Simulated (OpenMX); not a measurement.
Write the native input for OpenMX 3.8.5 that does the following.

* Task: band structure
* Functional: PBE
* Potentials or basis: OpenMX 2013 PBE set, Si7.0-s2p1d1, O6.0-s2p2, grid cutoff 400 Ry
* k mesh: 7 × 7 × 5
* Occupations: fermi-dirac, width 0.05 eV
* Spin: no spin polarisation
* Mixing scheme: rmm-diisk
* SCF threshold: 1e-08 Ha
* Solver: band
* Max SCF cycles: 100

The system is SiO2.

```
Si O
1.0
     5.06109    0.00000    0.00000
    -2.53054    4.38303    0.00000
     0.00000    0.00000    5.54050
Si O
3 6
Cartesian
  2.5305 0.0000 0.0000
  1.2653 2.1915 1.8468
  -1.2653 2.1915 3.6937
  1.5838 0.9144 0.9234
  3.4773 0.9144 4.6171
  0.0000 1.8288 2.7703
  0.9467 3.4686 0.9234
  -0.9467 3.4686 4.6171
  2.5305 2.5542 2.7703
```

The cell comes from a database or a generator and needn't be the stable form of this composition.

One way to write it, as run:

SiO2.dat

```
System.CurrrentDirectory             ./
System.Name                          SiO2
DATA.PATH                            ./DFT_DATA13
level.of.stdout                      1
level.of.fileout                     0
Species.Number                       2
<Definition.of.Atomic.Species
  Si  Si7.0-s2p1d1           Si_PBE13
  O   O6.0-s2p2              O_PBE13
Definition.of.Atomic.Species>

Atoms.Number                         9
Atoms.SpeciesAndCoordinates.Unit     FRAC
<Atoms.SpeciesAndCoordinates
    1  Si    0.5000000000    0.0000000000    0.0000000000   2.000  2.000
    2  Si    0.5000000000    0.5000000000    0.3333333333   2.000  2.000
    3  Si    0.0000000000    0.5000000000    0.6666666667   2.000  2.000
    4  O     0.4172565700    0.2086282850    0.1666666667   3.000  3.000
    5  O     0.7913717150    0.2086282850    0.8333333333   3.000  3.000
    6  O     0.2086282850    0.4172565700    0.5000000000   3.000  3.000
    7  O     0.5827434300    0.7913717150    0.1666666667   3.000  3.000
    8  O     0.2086282850    0.7913717150    0.8333333333   3.000  3.000
    9  O     0.7913717150    0.5827434300    0.5000000000   3.000  3.000
Atoms.SpeciesAndCoordinates>

Atoms.UnitVectors.Unit               Ang
<Atoms.UnitVectors
     5.0610887587    0.0000000000    0.0000000000
    -2.5305443793    4.3830314358    0.0000000000
     0.0000000000    0.0000000000    5.5405014100
Atoms.UnitVectors>

scf.XcType                           GGA-PBE
scf.SpinPolarization                 off
scf.ElectronicTemperature            580.226
scf.energycutoff                     400.0
scf.maxIter                          100
scf.EigenvalueSolver                 band
scf.Kgrid                            7 7 5
scf.Mixing.Type                      rmm-diisk
scf.Init.Mixing.Weight               0.05
scf.Min.Mixing.Weight                0.001
scf.Max.Mixing.Weight                0.3
scf.Mixing.History                   25
scf.Mixing.StartPulay                8
scf.criterion                        1.0e-8
scf.stress.tensor                    on
MD.Type                              nomd
Band.dispersion                      on
Band.Nkpath                          9
<Band.kpath
   10   0.000000  0.000000  0.000000    0.500000  0.000000  0.000000  G M
    6   0.500000  0.000000  0.000000    0.333333  0.333333  0.000000  M K
   12   0.333333  0.333333  0.000000    0.000000  0.000000  0.000000  K G
    8   0.000000  0.000000  0.000000    0.000000  0.000000  0.500000  G A
   10   0.000000  0.000000  0.500000    0.500000  0.000000  0.500000  A L
    6   0.500000  0.000000  0.500000    0.333333  0.333333  0.500000  L H
   12   0.333333  0.333333  0.500000    0.000000  0.000000  0.500000  H A
    8   0.500000  0.000000  0.500000    0.500000  0.000000  0.000000  L M
    8   0.333333  0.333333  0.000000    0.333333  0.333333  0.500000  K H
Band.kpath>
```

Potentials or basis: OpenMX 2013 PBE set, Si7.0-s2p1d1, O6.0-s2p2, grid cutoff 400 Ry.

Run with:

```sh
$ openmx SiO2.dat -nt 1 > SiO2.std
```

It gave:

```
Pressure                : 9.9 GPa
Largest force           : 0.276 eV/Å
Band gap on the k mesh  : 6.06 eV, indirect (least direct gap 6.32 eV)
Band gap along the path : 6.06 eV, indirect (least direct gap 6.32 eV)
Mulliken charges        : Si +0.78; O -0.39 e
```

Caveat: Mulliken charges move with the basis; the basis of atomic orbitals isn't converged, which shifts pressures, moduli and gaps.

Wall time 2.3 min on 1 thread of Arm Neoverse V1, with other jobs on the host, peak memory 1.1 GiB.
